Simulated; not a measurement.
Cell and atoms are relaxed with the symmetry kept. Start:

```
Al Ru
1.0
     0.00000    4.02632    4.41770
     2.36907    0.00000    4.41770
     2.36907    4.02632    0.00000
Al Ru
4 2
Direct
  0.07901 0.42099 0.07901
  0.42099 0.07901 0.42099
  0.17099 0.82901 0.17099
  0.82901 0.17099 0.82901
  0.75000 0.75000 0.75000
  0.50000 0.50000 0.50000
```

Level of theory: DFT PBE+D3(BJ), scalar-relativistic, plane waves, PAW.

Cutoff 420 eV; k points 10×10×10 on the computed 6-atom cell (Γ-centred); Gaussian smearing, width 0.01 eV; no spin polarisation.

Question: What does it relax to?

Answer: The volume drops by 0.45 Å³/atom to 13.60 Å³/atom, and the energy falls by 7.8 meV/atom. Final structure:
```xyz
6
Lattice="0.0000 3.9769 4.3782 2.3432 0.0000 4.3782 2.3432 3.9769 0.0000" Properties=species:S:1:pos:R:3 pbc="T T T"
Al    1.1716    0.6325    2.1891
Al    1.1716    3.3445    2.1891
Al    2.3432    1.3560    4.3782
Al    2.3432    6.5979    4.3782
Ru    3.5148    5.9654    6.5673
Ru    2.3432    3.9769    4.3782
```

Cost: 1 run of about 2.7 core-minutes, on Intel Xeon Processor @ 2.70GHz (shared hosts).